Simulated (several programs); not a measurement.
BiSb (R3m) from semi-empirical methods to plane-wave DFT

BiSb (R3m) from a database of computed structures, relaxed with r2SCAN+rVV10 in the unnamed code, was computed with several methods. It is trigonal, R3m (No. 160); conventional cell a = 4.436 Å, c = 11.763 Å, 33.41 Å³ an atom. Around Sb lie 3 Bi at 2.99 Å; around Bi lie 3 Sb at 2.99 Å. Spin-unpolarised throughout; all numbers are computed.

```cif
data_structure
_symmetry_space_group_name_H-M 'R3m:H'
_symmetry_Int_Tables_number 160
_cell_length_a 4.4360
_cell_length_b 4.4360
_cell_length_c 11.7629
_cell_angle_alpha 90.000
_cell_angle_beta 90.000
_cell_angle_gamma 120.000
_cell_volume 200.46
loop_
_atom_site_label
_atom_site_type_symbol
_atom_site_symmetry_multiplicity
_atom_site_Wyckoff_symbol
_atom_site_fract_x
_atom_site_fract_y
_atom_site_fract_z
_atom_site_occupancy
Sb1 Sb 3 a 0.66667 0.33333 0.10103 1
Bi1 Bi 3 a 0.00000 0.00000 0.23230 1
```

Gaps and times are for a single point on this cell; volume and bulk modulus come from each method's own relaxation or energy curve at fixed shape, which is too stiff where a cell has free coordinates or axes. Times are rough, from shared hosts (Arm Neoverse V1; Intel Xeon Platinum 8488C), and each method has its own mesh and cell size. A double dagger marks a value from a curve with shape and coordinates held. A star marks a curve whose lowest point is an end point. PM6 (MOPAC), PM7 (MOPAC), GFN1-xTB (tblite), GFN2-xTB (tblite) treat a cluster of cells at its zone centre, which samples few k points: where these miss a band edge, the gap comes out too large for that reason alone. Gaps from k meshes are read at a limited set of points (mesh, symmetry points, PBE's band edges), so each method's own least gap may be somewhat smaller. xTB and the PM methods were fitted mostly to molecules, and can miss a solid's gap by electronvolts. Minimal bases can be far off for gaps. Times of the plane-wave ladder aren't listed, since it ran on unlike processors and cards. Curves at held shape can't give the bulk modulus of a layered or molecular crystal, so none is listed. GLLB-SC's gap includes the derivative discontinuity. d marks a direct gap, i an indirect one (no mark: not told apart), a dash a value that wasn't computed or didn't pass its checks.

```tsv
method	kind	gap (eV)	own volume (Å³/atom)	bulk modulus (GPa)	atoms computed	processor time
PBE-D3(BJ)	semilocal	–	32.57	–	2	–
r2SCAN+rVV10	semilocal	–	33.41	–	2	–
PBE-D4	semilocal	–	32.55	–	2	–
light PBE (260 eV and a coarse mesh)	light plane-wave	overlap 0.03	–	–	2	1.6 s
GFN1-xTB (tblite)	tight binding	1.56	30.04*‡	–	cluster	–
GFN2-xTB (tblite)	tight binding	0.74	–	–	cluster	–
PM6 (MOPAC)	semi-empirical	4.63	–	–	cluster	–
PBE/single zeta (GPAW)	small basis	0.06 i	–	–	2	–
PBE	semilocal	overlap 0.04	–	–	2	–
PBE/SZV (CP2K)	small basis	0.14 i	36.15‡	–	2	–
LDA	semilocal	overlap 0.08	–	–	2	–
PM7 (MOPAC)	semi-empirical	4.93	–	–	cluster	–
r2SCAN	semilocal	0.04 i	–	–	2	–
PBE/DZVP (CP2K)	small basis	overlap 0.08	34.81‡	–	2	–
GLLB-SC (GPAW)	model potential	0.04	–	–	2	–
PBE+SOC	semilocal	overlap 0.17	–	–	2	–
PBE0	hybrid	0.64 i	–	–	2	–
HSE06	hybrid	0.06 i	–	–	2	–
HSE06+SOC	hybrid	overlap 0.12	–	–	2	–
```

With PBE the bands overlap or touch, or nearly. Semilocal functionals can close a real gap, so this doesn't show a metal; small gaps of other methods may in turn close between the points read or with spin-orbit coupling, and the solid may be a semimetal.

Only the rows marked +SOC include spin-orbit coupling.
